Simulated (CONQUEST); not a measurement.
HgPd (Potarite): single point with PBE

Crystal: HgPd (Potarite).

```xyz
2
Lattice="3.0260 0.0000 0.0000 0.0000 3.0260 0.0000 0.0000 0.0000 3.7020" Properties=species:S:1:pos:R:3 pbc="T T T"
Hg    0.0000    0.0000    0.0000
Pd    1.5130    1.5130    1.8510
```

```
Program             : CONQUEST 1.3
Task                : single point
Functional          : PBE
Potentials or basis : PseudoDojo NC PBE, DZP, grid cutoff 120 Ha
k mesh              : 9 × 9 × 7
Occupations         : fermi-dirac, width 0.05 eV
Spin                : no spin polarisation
```

```
Pressure               : 10.1 GPa
Band gap on the k mesh : none (metal or under the smearing width)
Mulliken charges       : Hg +0.34; Pd -0.34 e
```

Stress tensor (GPa, compression positive):
```
 9.83  0.00  0.00
 0.00  9.83  0.00
 0.00  0.00 10.51
```

Levels at points of the mesh, in eV from the Fermi level:
```
           k point  band 15  band 16  band 17  band 18  band 19  band 20  band 21  band 22  band 23  band 24
(0.00, 0.00, 0.00)    -3.48    -2.88    -1.65    -1.65    -1.49     2.97     8.54    10.12    10.12    15.58
```

Wall time 65 s on 1 thread of Intel(R) Xeon(R) 6975P-C (Granite Rapids), with other jobs on the host, peak memory 0.45 GiB.

Caveat: Mulliken charges move with the basis; the basis of atomic orbitals isn't converged, which shifts pressures, moduli and gaps. The run has no spin-orbit coupling, so splittings on Hg are missing.
